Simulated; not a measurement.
Runs of the program on HgS. Symmetry: Fm-3m, No. 225, cubic system. The conventional cell has a = 5.582 Å, b = 5.582 Å, c = 5.582 Å, α = 90.00°, β = 90.00°, γ = 90.00°. Around Hg (site symmetry m-3m) lie 6 S at 2.79 Å. Around S (site symmetry m-3m) lie 6 Hg at 2.79 Å. Measurements of this composition are mostly on another form, of space group No. 152.

| task | level | cell | k mesh | cutoff (eV) | smearing | gap on the mesh (eV) | pressure (GPa) | relaxed volume (Å³/atom) |
| --- | --- | --- | --- | --- | --- | --- | --- | --- |
| relaxation of cell and atoms | BLYP+D3(BJ) | relaxed | 8 × 8 × 8 | - | fermi-dirac 0.05 eV | - | 0.0 | 21.24 |
| elastic constants | LDA | as given | 6 × 6 × 6 | 216 | fermi-dirac 0.05 eV | none | (a) | - |
| single point | RPBE | as given | 8 × 8 × 8 | 202 | gaussian 0.1 eV | none | 1.9 | - |
| relaxation of cell and atoms | revPBE+D3(BJ) | relaxed | 8 × 8 × 8 | - | fermi-dirac 0.05 eV | - | 0.0 | 20.36 |
| relaxation of cell and atoms | PBEsol+D4 | relaxed | 8 × 8 × 8 | - | fermi-dirac 0.05 eV | - | 0.0 | (b) |
| relaxation of cell and atoms | BLYP+D4 | relaxed | 8 × 8 × 8 | - | fermi-dirac 0.05 eV | - | 0.0 | 21.54 |
| phonons | LDA | as given | 6 × 6 × 6 | 216 | fermi-dirac 0.05 eV | none | - | - |
| relaxation of cell and atoms | PBEsol | relaxed | 8 × 8 × 8 | - | fermi-dirac 0.05 eV | - | 0.0 | 20.24 |

Alike in all rows: potentials or basis all-electron LAPW, scalar-relativistic; no spin polarisation; basis error allowed 0.001 eV/atom.

Q: Estimate the missing entries.

A: (a) -7.0; (b) 19.82.

Caveats: the k mesh is thin for a metal, which can move the energy by tens of meV per atom (some runs); a metal's response needs a denser mesh (some runs); the cell is more than 3 GPa from zero pressure, which shifts response properties (some runs); the elastic tensor has a negative eigenvalue, so either the cell is unstable as it stands or the mesh is too thin (some runs).

A k mesh can miss the band edges, and the runs leave out spin-orbit coupling on Hg.

A gap of «none» marks a metal or a gap under the smearing width.

Runs at the PBE level aren't shown here.

Time and hardware: 8 timed runs behind this took 4.7 to 26 s of wall time each (median 17 s), on one thread of various Arm Neoverse and Intel Xeon processors. For example: RPBE single point, 4.7 s; BLYP+D4 cell relaxation, 14 s; revPBE+D3(BJ) cell relaxation, 16 s; BLYP+D3(BJ) cell relaxation, 18 s; PBEsol cell relaxation, 25 s; LDA elastic-constant run, 26 s. Launch command: `dft run input.yaml --threads 1 --pin off --max-ram 3072MiB --backend cpu --events-out ev --progress --plain --runs-dir out`. This isn't a like-for-like benchmark. The hosts were shared with other jobs. The program was a development build.
